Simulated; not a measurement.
**NiO2 (C2/m), symmetry broken, then relaxed**

All numbers below come from DFT PBE+D3(BJ), scalar-relativistic, plane waves, PAW. Cutoff 420 eV, Γ-centred 10×10×6 k-points, Gaussian smearing of 0.05 eV. No spin polarisation. A magnetic state may lie lower. Energies are free energies at this smearing, counted from the undisturbed cell; pressure is positive in compression.

Reference structure (relaxed at this level; it needn't be the usual structure):

```
CELL_PARAMETERS angstrom
2.43665 -1.40682 -0.00038
2.43665 1.40682 -0.00038
-1.60732 0.00000 4.48146
ATOMIC_POSITIONS crystal
Ni 0.00000 0.00000 0.00000
O 0.73597 0.73597 0.21012
O 0.26403 0.26403 0.78988
```

The atoms are displaced (Å, in the unstrained cell):

```csv
atom,ux,uy,uz
Ni1,0.003,0.000,0.000
O2,-0.002,-0.001,0.004
O3,0.000,0.002,-0.004
```

The cell is strained by (-0.0872, 0.0492, 0.0379, 0.0161, 0.0838, 0.0018) (xx, yy, zz, yz, xz, xy; engineering shear). Cell and atoms are then relaxed.

Question: Does the relaxation return to the undisturbed structure?

Answer: Yes (up to a choice of domain or origin): same space group and volume, and an energy 0.0 meV/atom from it. The disturbance itself cost 197.3 meV/atom. The final space group reads C2/m (tolerance 0.05 Å) and the volume changes by -0.06 %.

Final structure:

```yaml
crystal:
  lattice:
    - [2.43623, -1.40701, 0.00944]
    - [2.43627, 1.40695, 0.00979]
    - [-1.58607, 0.00058, 4.47236]
  atoms:
    - { symbol: Ni, position: [0.00000, 0.00000, 0.00000] }
    - { symbol: O, position: [0.73442, 0.73426, 0.21023] }
    - { symbol: O, position: [0.26558, 0.26574, 0.78977] }
```

The relaxation, step by step (energy from the first step; small jumps at an unchanged geometry come where the plane waves are selected anew for the new cell):

```tsv
step	ΔE (meV/atom)	largest force component (eV/Å)	pressure (GPa)
1	0.0	2.645	12.92
2	-112.2	1.710	5.04
3	-184.3	0.485	3.12
4	-189.8	0.085	-0.70
5	-190.1	0.005	-0.09
6	-190.2	0.001	-0.02
7	-190.3	0.000	0.01
8	-195.8	0.005	0.81
9	-196.4	0.021	0.22
10	-196.5	0.002	0.00
11	-196.8	0.002	0.04
12	-197.1	0.014	0.03
13	-197.1	0.002	-0.03
14	-197.1	0.002	-0.02
15	-197.2	0.001	0.00
16	-197.3	0.001	0.00
17	-197.3	0.001	0.01
18	-197.3	0.000	0.00
19	-197.3	0.000	0.00
```

Cost: 3 runs of about 5.7 core-minutes in all, on Arm Neoverse V2 (shared hosts).